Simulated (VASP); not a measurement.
# Oxides under 5 functionals: optical spectrum of independent particles

VASP 6.6.1; each system has one starting cell and one k mesh. ENCUT: 460 to 580 eV.

LDA runs on LDA potentials, the others on PBE ones.

ε at zero frequency, electronic:

| System | Space group | k mesh | LDA | PBE | PBEsol | RPBE | r2SCAN |
|---|---|---|---|---|---|---|---|
| Li₂O | Fm-3m | 10 × 10 × 10 | 3.03 | 2.96 | 3.02 | 2.91 | 2.71 |
| MgO | P-6m2 | 10 × 10 × 10 | 3.56 | 3.48 | 3.55 | 3.42 | 3.11 |
| BaTiO₃ | P4mm | 6 × 6 × 6 | 6.78 | 6.58 | 6.70 | 6.49 | 5.80 |
| HfO₂ | P4_2/nmc | 6 × 6 × 4 | 5.26 | 5.07 | 5.19 | 5.00 | 4.61 |
| PbO | P4/nmm | 6 × 6 × 4 | 7.21 | 6.97 | 7.17 | ? | 6.15 |

What does RPBE give for PbO (P4/nmm)?

Answer: 6.79.

Refractive index at 1064 nm:

| System | Space group | k mesh | LDA | PBE | PBEsol | RPBE | r2SCAN |
|---|---|---|---|---|---|---|---|
| Li₂O | Fm-3m | 10 × 10 × 10 | 1.75 | 1.73 | 1.75 | 1.71 | 1.65 |
| MgO | P-6m2 | 10 × 10 × 10 | 1.90 | 1.88 | 1.90 | 1.86 | 1.77 |
| BaTiO₃ | P4mm | 6 × 6 × 6 | 2.68 | 2.64 | 2.66 | 2.62 | 2.46 |
| HfO₂ | P4_2/nmc | 6 × 6 × 4 | 2.31 | 2.27 | 2.30 | 2.25 | 2.16 |
| PbO | P4/nmm | 6 × 6 × 4 | 2.77 | 2.72 | 2.77 | 2.68 | 2.54 |

LDA above PBE for every system; PBEsol above PBE for every system; RPBE below PBE for every system; r2SCAN below PBE for every system.

Limits: The pull between electron and hole is left out; the onset follows the functional's gap, which semilocal functionals make too small; ε is a mean over the tensor's diagonal, which can differ by direction outside cubic crystals; spin-orbit coupling is left out, which matters most with heavy elements; the meshes are coarse for spectra: peaks stand apart that denser ones merge, and ε at zero frequency can come out too high, most of all with small gaps; not each row is the stable structure of its compound or element.

## Input for MgO under LDA

INCAR:
```
SYSTEM = MgO
PREC = Accurate ; ENCUT = 460
ISMEAR = 0 ; SIGMA = 0.02
EDIFF = 1E-7 ; LASPH = .TRUE.
KPAR = 4 ; LWAVE = .TRUE.
LCHARG = .FALSE. ; LOPTICS = .TRUE.
ALGO = Normal ; NBANDS = 20
NEDOS = 2000 ; CSHIFT = 0.1
GGA = CA
```

KPOINTS:
```
k-points
0
Gamma
  10 10 10
```

POSCAR:
```
MgO
1.0
    2.9380209034      0.0000000000      0.0000000000
   -1.4690104517      2.5444007392      0.0000000000
    0.0000000000      0.0000000000      2.6796800000
Mg O
1 1
Direct
    0.0000000000      0.0000000000      0.0000000000
    0.3333333333      0.6666666667      0.5000000000
```

Commands:
```
cat potpaw_LDA.64/Mg/POTCAR potpaw_LDA.64/O/POTCAR > POTCAR
mpirun -np 4 vasp_std > vasp.out
```

Run times: 25 timed runs behind this (inputs of 2 to 6 atoms) needed 4.9 to 86 s of wall time each (median 14 s), on 4 MPI ranks of various AMD EPYC and Intel Xeon processors. The hosts were shared with other jobs.
